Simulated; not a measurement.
C2H5OH on a (110) slab of GaSb (F-43m (No. 216)), 4 planes, outer planes GaSb (top) and GaSb (bottom), 1 a cell of 53.1 Å², relaxed and still whole (its atoms last):

```xyz
25
Lattice="8.6681 0.0000 0.0000 0.0000 6.1293 0.0000 0.0000 0.0000 27.9540" Properties=species:S:1:pos:R:3 pbc="T T T"
Ga    2.1670    3.0646    8.0000
Ga    6.5011    3.0646    8.0000
Sb    4.3340    1.5323    8.0000
Sb    0.0000    1.5323    8.0000
Ga    4.3340    0.0000   10.1670
Ga    0.0000    0.0000   10.1670
Sb    6.5011    4.5969   10.1670
Sb    2.1670    4.5969   10.1670
Ga    6.4966    3.0926   12.4439
Ga    2.1725    3.1431   12.5124
Sb    0.0088    1.5738   12.3502
Sb    4.3216    1.5820   12.2901
Ga    0.0296   -0.3572   14.1442
Ga    4.3522   -0.1683   14.2580
Sb    2.2097    4.4754   14.8575
Sb    6.4862    4.4384   14.7516
C     6.0000    1.1089   17.7060
C     4.5684    1.2180   17.2173
O     4.4857    1.4001   15.7813
H     6.0137    0.9841   18.7982
H     6.5674    2.0177   17.4572
H     6.5075    0.2466   17.2512
H     3.9959    0.3016   17.4171
H     4.0397    2.0608   17.6904
H     5.0675    2.1507   15.5096
```

The calculation used an electronic-structure code, DFT PBE+D3(BJ), scalar-relativistic, plane waves, PAW. Settings: cutoff 420 eV, Γ-centred mesh 2×3×1 on the computed 25-atom cell, Gaussian smearing of 0.10 eV; no spin polarisation. The cell repeats along c with a dipole correction in the vacuum.

It binds with 0.80 eV a molecule against the clean slab and the free molecule (no zero-point or thermal terms); its shortest contact is O–Ga 2.19 Å. Take first-order desorption with no barrier to adsorption, no reaction on the face and an assumed prefactor of 10^13 s⁻¹.

Q: How long does a molecule stay at 473 K?

A: τ = ν⁻¹·exp(E/k_BT) with k_BT = 0.0408 eV: E/k_BT = 19.6, so τ ≈ 3×10^-5 s. At about one hit a site a second (10⁻⁶ mbar) the coverage is near τ × 1 s⁻¹, so a layer needs roughly 3×10^-2 mbar.

Q: Where does its peak lie in a desorption experiment heated at 5 K/s?

A: The peak obeys E/(k_B·T_p²) = (ν/β)·exp(−E/k_BT_p). Solving gives T_p ≈ 303 K (E/k_BT_p = 30.6). An error of 0.1 eV in E moves it by about 38 K, and larger molecules have larger prefactors, which lowers it.

Q: Is this physisorption or chemisorption?

A: The tightest contact, O–Ga 2.19 Å, is 1.17 times the sum of covalent radii, and deformation and lateral interaction add up to +0.09 eV; under 0.01 e cross the plane between them. It lies between the two: closer or more distorted than a van der Waals contact, longer than a covalent bond.

The clean reference is an ideal cut relaxed in this small cell. Real faces with dangling bonds reconstruct or are passivated, and a lower clean face would weaken the binding, shorten τ and lower T_p.

The molecule may also break up before it leaves, which wasn't tried.

Wall-clock times, where recorded: PBE+D3(BJ) cell relaxation (2 atoms), 2.3 s; PBE+D3(BJ) single point (3 runs, 9 to 25 atoms), 2.7 to 17 s each; PBE+D3(BJ) relaxation (5 runs, 9 to 25 atoms), 35 s to 13 min each. They ran on 4 threads of various AMD EPYC and Intel Xeon processors. Launch command of the longest: `dft run input.yaml --threads 4 --pin off --max-ram 10240MiB --backend cpu --events-out ev --progress --plain --runs-dir out`. The times give a sense of scale, and aren't a controlled comparison. The hosts were shared with other jobs. The program was a development build.
